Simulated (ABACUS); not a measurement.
CaMg2Bi2, 5 atoms in the cell. The structure is trigonal, space group P-3m1 (No. 164). The conventional cell has a = 4.730 Å, b = 4.730 Å, c = 7.680 Å, α = 90.00°, β = 90.00°, γ = 120.00°. Bi (site symmetry 3m) is surrounded by 4 Mg at 2.90 to 2.98 Å and 3 Ca at 3.30 Å. Ca (site symmetry -3m) is surrounded by 6 Bi at 3.30 Å. Around Mg (site symmetry 3m) lie 4 Bi at 2.90 to 2.98 Å. 

* Program: ABACUS 3.10.1
* Task: single point
* Functional: PBEsol
* Potentials or basis: SPMS ONCV 1.0 PBE
* Cutoff: 1143 eV
* Density cutoff: 4572 eV
* Basis: plane waves
* k mesh: 6 × 6 × 3
* Occupations: fermi-dirac, width 0.05 eV
* Spin: no spin polarisation
* Radial cutoff of the potentials (pseudo_rcut): 7 bohr
* SCF threshold on the density: 1e-08
* Max SCF steps: 100
* Eigensolver: dav
* Mixing: broyden
* Mixing share: 0.7
* Symmetry key: 1
* Bands: 42

Potentials or basis: SPMS ONCV 1.0 PBE, plane waves.

Launch:

```console
$ OMP_NUM_THREADS=1 mpirun -np 4 abacus > log
```

Hardware: 4 MPI ranks on Intel(R) Xeon(R) 6975P-C (Granite Rapids) (shared host).

How long does it take, and how much memory?

Run time: 40 s on 4 MPI ranks on Intel(R) Xeon(R) 6975P-C (Granite Rapids), on a shared host, peak memory 1.2 GiB a rank. Counts: scf iterations 8, k points 17, bands 42, ranks 4.
